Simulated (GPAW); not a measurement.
A run of GPAW 26.7.0 is set up as follows.

run.py

```python
from ase import Atoms
from ase.dft.bandgap import bandgap
from ase.io import write
from ase.units import GPa
from gpaw import GPAW, PW

atoms = Atoms(['Si', 'C'],
              cell=[[0.0, 2.179, 2.179],
                    [2.179, 0.0, 2.179],
                    [2.179, 2.179, 0.0]],
              scaled_positions=[[0.0, 0.0, 0.0],
                                [0.75, 0.75, 0.75]],
              pbc=True)

calc = GPAW(mode=PW(650),
            xc='PBE',
            kpts={'size': (8, 8, 8), 'gamma': True},
            occupations={'name': 'fermi-dirac', 'width': 0.05},
            nbands=11,
            maxiter=120,
            txt='gpaw.txt')
atoms.calc = calc
energy = atoms.get_potential_energy()
forces = atoms.get_forces()
stress = atoms.get_stress()
calc.write('gs.gpw')
write('result.traj', atoms)
print(f'Energy: {energy:.6f} eV')
print('Forces (eV/A):')
print(forces.round(4))
print('Stress (GPa):', (stress / GPa).round(3))
print('Fermi level:', round(calc.get_fermi_level(), 4), 'eV')
print(f'Gap: {bandgap(calc)[0]:.4f} eV, direct: {bandgap(calc, direct=True)[0]:.4f} eV')
```

Potentials or basis: GPAW PAW data sets (gpaw-data 1.2.1), pw.

Run with:

```sh
$ OMP_NUM_THREADS=1 python run.py
```

Question: Predict the pressure.

Answer: 4.7 GPa.

Question: Estimate the band gap on the k mesh.

Answer: 1.35 eV, indirect (least direct gap 4.54 eV).

Caveat: the cutoff is short for stress and forces, so pressures can be off by a GPa or more.

**The experiment to reproduce.**

From “Insight into the structural, elastic and electronic properties of a new orthorhombic 6O-SiC polytype”, 2020, pmc:7200658, for a bulk crystal of SiC: band gap 2.4 eV (indirect).

Against the measured gap of SiC, 2.4 eV (indirect; quoted in “Insight into the structural, elastic and electronic properties of a new orthorhombic 6O-SiC polytype”, 2020, pmc:7200658), the calculated 1.35 eV is off by -1.05 eV. The value is that of PBE on a finite k mesh, which can miss the band edges, without temperature or zero-point motion. Semilocal functionals fall short of measured gaps as a rule.

The PBE single point behind this (2 atoms in its input) took 5.7 s on one thread of Arm Neoverse V1. The host was shared with other jobs, which can slow a run.
